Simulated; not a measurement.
# LiVOF₄: Electric field gradients

The cell is a computed structure from the Materials Project (it need not be an observed phase), atoms as given.

```
Li V O F
1.0
     5.40187    0.00000    0.00000
    -2.14977    5.27566    0.00000
    -0.76689   -2.21197    6.63343
Li V O F
2 2 2 8
Direct
  0.66756 0.31083 0.74728
  0.33244 0.68917 0.25272
  0.00000 0.00000 0.00000
  0.00000 0.00000 0.50000
  0.91662 0.01813 0.24675
  0.08338 0.98187 0.75325
  0.76611 0.15122 0.94081
  0.03669 0.69034 0.38821
  0.71651 0.66323 0.89133
  0.36898 0.18973 0.51691
  0.63102 0.81027 0.48309
  0.28349 0.33677 0.10867
  0.96331 0.30966 0.61179
  0.23389 0.84878 0.05919
```

Atoms are numbered from 1 in the order listed; like atoms form one site, named after its first atom.

The numbers come from a DFT calculation (PBE, plane waves and PAW, scalar-relativistic, 420 eV cutoff, Γ-centred 5×5×4 k-points, Fermi–Dirac smearing 0.02 eV).

Conventions: |V_zz| ≥ |V_yy| ≥ |V_xx|, η = (V_xx − V_yy)/V_zz, C_Q = eQV_zz/h. Directions are in the Cartesian axes of the cell vectors above, for the atom listed; none is given where the gradient is under 0.02 or η is above 0.95.

(1) What field gradients does the calculation give at each kind of site?

Results:

(1) 

```csv
site,first atom,first shell,V_zz (10²¹ V/m²),η,"direction of V_zz (x, y, z)"
Li,1,"4 F at 1.91–1.95 Å; also 1 F at 2.91 Å, 1 O at 3.01 Å",0.089,0.76,0.63 0.76 -0.16
V3,3,"2 O at 1.83 Å, 4 F at 1.84–1.85 Å",-6.59,0.18,-0.30 -0.28 0.91
V4,4,"2 O at 1.83 Å, 4 F at 1.84–1.85 Å",-6.36,0.26,0.10 -0.31 0.95
O,5,"2 V at 1.83 Å, angle 148°; also 1 Li at 3.01 Å",1.48,0.41,-0.17 -0.37 0.91
F7,7,"1 V at 1.84 Å, 1 Li at 1.95 Å, angle 141°",8.26,0.24,0.81 -0.53 0.27
F8,8,"1 V at 1.84 Å, 1 Li at 1.95 Å, angle 122°",7.48,0.49,-0.59 0.69 0.43
F9,9,"1 V at 1.85 Å, 1 Li at 1.91 Å, angle 138°",8.25,0.32,0.31 0.86 0.40
F10,10,"1 V at 1.85 Å, 1 Li at 1.93 Å, angle 127°; also 1 Li at 2.91 Å",7.59,0.17,0.86 0.49 0.15
```

At O V_zz runs parallel to the line that joins its two neighbours (within 5°).

The largest force is 0.3 eV/Å, so the atoms aren't at the calculated equilibrium and relaxing them would move these values. With these PAW files V_zz is typically within 2 to 3 % of all-electron values, but misses above 10 % occur on Li.

The run took 48 s of wall time (48 s of CPU time) and 0.74 GiB at its peak, on 1 thread of Arm Neoverse V2 (aarch64; 28 cores open to the job, memory cap 2.5 GiB, no GPU), a shared host with a load of 0.8 a core.
